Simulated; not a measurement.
CaGaSiH: one input, then a changed one

The cell is COD entry 4124017, as deposited and not checked against the literature; nothing was relaxed.

First run: DFT, PBE, all-electron PAW with datasets made for the crystal, scalar-relativistic.

Command: `dft run input.yaml --threads 1 --pin off --max-ram 4096MiB --backend cpu --events-out ev --progress --plain --runs-dir out` The run took 14 s on 1 thread of AMD EPYC 9R45 96-Core Processor (Zen 5), with other jobs on the host, peak memory 0.82 GiB.

```yaml
crystal:
  lattice:
    - [4.0911015028, 0.0, 0.0]
    - [-2.0455507514, 3.5429978309, 0.0]
    - [0.0, 0.0, 4.7628]
  atoms:
    - { symbol: Ca, position: [0.3333333333, 0.6666666667, 0.0] }
    - { symbol: Ga, position: [0.0, 0.0, 0.5568] }
    - { symbol: Si, position: [0.6666666667, 0.3333333333, 0.4337] }
    - { symbol: H, position: [0.0, 0.0, 0.925] }
kpoints:
  mp_grid: { grid: [8, 8, 6] }
  band_path:
    path:
      - [0.0, 0.0, 0.0]
      - [0.5, 0.0, 0.0]
      - [0.3333333333, 0.3333333333, 0.0]
      - [0.0, 0.0, 0.0]
      - [0.0, 0.0, 0.5]
      - [0.5, 0.0, 0.5]
      - [0.3333333333, 0.3333333333, 0.5]
      - [0.0, 0.0, 0.5]
      - [0.5, 0.0, 0.5]
    npoints: 8
scf:
  occupations: { method: fermi_dirac, width: 0.02 }
hamiltonian:
  xc: pbe
  pseudopotentials: { kind: all_electron, datasets: crystal }
output:
  forces: true
  stress: true
  eigenvalues: true
  efg: { contact_densities: true }
```

Result: converged; pressure 0.10 GPa; largest force 0.031 eV/Å; gap on the k mesh 0.27 eV; 8 SCF iterations.

The input is then changed:

```diff
@@ -33,3 +33,5 @@
   eigenvalues: true
   efg: { contact_densities: true }
+magnetization:
+  spin_polarized: true
```

Question: Predict the outcome of the changed run.

Answer: It converged; pressure 0.10 GPa; largest force 0.031 eV/Å; moment 0.00 μB; 7 SCF iterations.
